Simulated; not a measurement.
**SrHfO3: settings compared**

Run with:

```bash
dft run input.yaml --threads 1 --pin off --max-ram 2560MiB --backend cpu --events-out ev --progress --plain --runs-dir out
```

The input file (plane waves):

```yaml
crystal:
  lattice:
    - [4.156509, 0.0, 0.0]
    - [0.0, 4.156509, 0.0]
    - [0.0, 0.0, 4.156509]
  atoms:
    - { symbol: O, position: [0.5, 0.0, 0.0] }
    - { symbol: O, position: [0.0, 0.5, 0.0] }
    - { symbol: O, position: [0.0, 0.0, 0.5] }
    - { symbol: Sr, position: [0.5, 0.5, 0.5] }
    - { symbol: Hf, position: [0.0, 0.0, 0.0] }
  symmetry: { tolerance: 0.0003 }
kpoints:
  mp_grid: { grid: [4, 4, 4], shift: [0, 0, 0] }
magnetization:
  spin_polarized: false
scf:
  occupations: { method: fermi_dirac }
hamiltonian:
  pseudopotentials: { kind: paw }
  xc: pbe
basis:
  ecutwfc: 420
output:
  forces: true
  stress: true
  eigenvalues: true
  write_density: true
  write_potential: true
  elf: true
  volumetric_format: npy
relax:
  max_steps: 40
  cell: {}
```

Origin of the cell: a database entry, scaled a little.

The smearing width isn't typed, so it takes its default of 0.1 eV.

Output of this run (shortened):

```
Pseudopotentials: kind: paw
Pseudopotential: O, paw, valence charge 6, recommended cutoff 420 eV (normal), O.paw
Pseudopotential: Sr, paw, valence charge 10, recommended cutoff 420 eV (normal), Sr.paw
Pseudopotential: Hf, paw, valence charge 26, recommended cutoff 420 eV (normal), Hf.paw
Functional definition: PBE
  exchange = pbe_x(kappa = kappa, mu = beta*pi^2/3)
  correlation = pbe_c(beta = beta)
Crystal: 5 atoms, lattice volume = 71.810 Å³
Basis set: ecut = 420 eV, 1365 PW (Γ), exchange–correlation on 60×60×60 points (8 copies of the dense FFT grid, shifted against one another)
Bands: 33, of which v1, the nominal top of the filled ones, is band 27 counted from 1 (26 counted from 0)
Symmetry: 48 space group operations
Space group: Pm-3m (ITA 221), of the structure as read, at distance tolerance 1.2e-3 Å
[… 7 lines left out …]
Initial density: superposition of atomic densities (neutral atoms: chi_scale 0, normalization atom), corrected by the library's trained network
Functional: x = pbe(κ = 0.804, μ = 0.219515), c = pbe(β = 0.066725)
SCF iter   1: F=—  HF=-20976.928213 eV  Δρ=1.09e-3  dr2=1.13e-3
SCF iter   2: F=—  HF=-20976.933626 eV  Δρ=1.13e-3  dr2=8.36e-4
SCF iter   3: F=—  HF=-20976.933523 eV  Δρ=3.98e-4  dr2=1.03e-4  defer=1
SCF iter   4: F=—  HF=-20976.933583 eV  Δρ=1.28e-4  dr2=8.67e-6  defer=1
SCF iter   5: F=—  HF=-20976.933593 eV  Δρ=2.74e-5  dr2=4.35e-7  defer=1
SCF iter   6: F=—  HF=-20976.933594 eV  Δρ=1.19e-5  dr2=9.08e-8
SCF iter   7: F=-20976.933593 eV  HF=-20976.933594 eV  Δρ=4.68e-6  dr2=1.40e-8
relax step   1: F+E_penalty+E_count = -20976.933594 eV  Δ(F+E_penalty+E_count) = +0.000e0 eV  max|allowed force component| = 0.0 eV/Å  Δτ_max = 0.0000 Å  P = -0.679 GPa  Ω = 71.810 Å³  (7 SCF […]
relax step   2: F+E_penalty+E_count = -20976.935494 eV  Δ(F+E_penalty+E_count) = -1.900e-3 eV  max|allowed force component| = 0.0 eV/Å  Δτ_max = 0.0000 Å  P = +0.287 GPa  Ω = 71.388 Å³  energ […]
relax step   3: F+E_penalty+E_count = -20976.935196 eV  Δ(F+E_penalty+E_count) = +2.977e-4 eV  max|allowed force component| = 0.0 eV/Å  Δτ_max = 0.0000 Å  P = -0.001 GPa  Ω = 71.513 Å³  energ […]
relax step   4: F+E_penalty+E_count = -20976.933850 eV  Δ(F+E_penalty+E_count) = +1.346e-3 eV  max|allowed force component| = 0.0 eV/Å  Δτ_max = 0.0000 Å  P = -0.029 GPa  Ω = 71.513 Å³  stress off target by 2.92e-2 GPa […]
SCF 4 converged in 7 iterations: F = -20976.933850 eV  dr2 = 3.33e-12
basis re-selected at this cell: Δ(F+E_penalty+E_count) = +1.346e-3 eV, ΔP = -0.028 GPa vs the last step (what re-selecting the basis moved, of the pressure what is left beyond the Pulay corre […]
SCF converged after 7 iterations
Free energy (F): -20976.933850 eV
Harris-Foulkes:  -20976.933850 eV  (|F-HF|=3.64e-12)
Internal energy: -20976.933850 eV  (E = F + TS)
E sigma→0 (E₀):  -20976.933850 eV
Fermi energy:    12.548626 eV
--- Per-component energies (eV) ---
  E_band       = -143.922943
  E_kinetic    = 1192.185547
  E_local      = -8333.167677  (includes V_loc(G=0)·N_el)
  E_nonlocal   = -896.933661
  E_hartree    = 3665.906353
  E_xc         = -696.344784
  E_vxc        = -712.751956  (∫ρ·V_xc dr)
  E_paw        = -10096.892067  (= ΣΔE_a)
  E_vpaw       = 1274.924493  (= ΣTr[D̂ρ^β])
  E_aug_tail   = 0.007499  (compensation charges beyond the density's cutoff)
  E_ewald      = -5811.695060
  E_smearing   = -0.000000  (= −TS)
  Σ components = -20976.933850   (vs F -20976.933850, Δ=0.00e0)
--- Forces (eV/Å), atoms counted from 1 ---
  atom   1  O     -0.000000    -0.000000     0.000000
  atom   2  O     -0.000000    -0.000000     0.000000
  atom   3  O      0.000000     0.000000     0.000000
  atom   4  Sr    -0.000000    -0.000000     0.000000
  atom   5  Hf     0.000000     0.000000     0.000000
  max |Σ_I F_I| component: 0.0 eV/Å
--- Stress (GPa, compression-positive) ---
       -0.029247       0.000000       0.000000
        0.000000      -0.029247       0.000000
        0.000000       0.000000      -0.029247
  P = ⅓ Tr σ = -0.0292 GPa (-0.292 kbar)
--- Relaxed structure (3 steps of the walk, 3 accepted, 1 SCFs on fresh bases) ---
  F+E_penalty+E_count = -20976.933850 eV   max|allowed force component| = 0.0 eV/Å   (the final SCF, on the basis selected at the relaxed cell)
  cell:  # Å, volume = 71.5133 Å³
    - [4.150773, 0.0, 0.0]
    - [0.0, 4.150773, 0.0]
    - [0.0, 0.0, 4.150773]
  atoms:
    - { symbol: O, position: [0.5, 0.0, 0.0] }
    - { symbol: O, position: [0.0, 0.5, 0.0] }
    - { symbol: O, position: [0.0, 0.0, 0.5] }
    - { symbol: Sr, position: [0.5, 0.5, 0.5] }
    - { symbol: Hf, position: [0.0, 0.0, 0.0] }
```

The same input was run again with these changes:

1. `accuracy` default → low
2. `scf.algorithm` default → density_mixing; `basis.xc_grid` default → 3
3. `kpoints.mp_grid.grid` [4, 4, 4] → [6, 6, 6]; `hamiltonian.hubbard` default → { sites: [{ species: Hf, l: d, u_eff: 6.0 }], double_counting: amf }
4. `basis.ecutrho_ratio` default → 8; `hamiltonian.hubbard` default → { sites: [{ species: Hf, l: d, u_eff: 5.0 }], double_counting: fll }

| run | end | SCF iterations | volume (Å³/atom) | max force component (eV/Å) | moment (μB) | ΔE(σ→0) (meV/atom) |
| --- | --- | --- | --- | --- | --- | --- |
| base | converged | 24 | 14.30 | 0.000 | – | 0 |
| 1 | converged | 24 | 14.30 | 0.000 | – | 0.00 |
| 2 | converged | 24 | 14.30 | 0.000 | – | -0.01 |
| 3 | converged | 27 | 14.29 | 0.000 | – | – |
| 4 | converged | 37 | 14.58 | 0.000 | – | – |

Energies are compared only where functional, datasets, charge and starting cell are the same.

Caveats of the base run: no spin-orbit coupling, though heavy elements are present; the relaxation held the start's symmetry, so the end may be a saddle point.

Time of the base run: 7.6 s on 1 thread of Intel(R) Xeon(R) Platinum 8375C CPU @ 2.90GHz (Ice Lake) (shared host), peak memory 0.42 GiB, from the program's own first density.
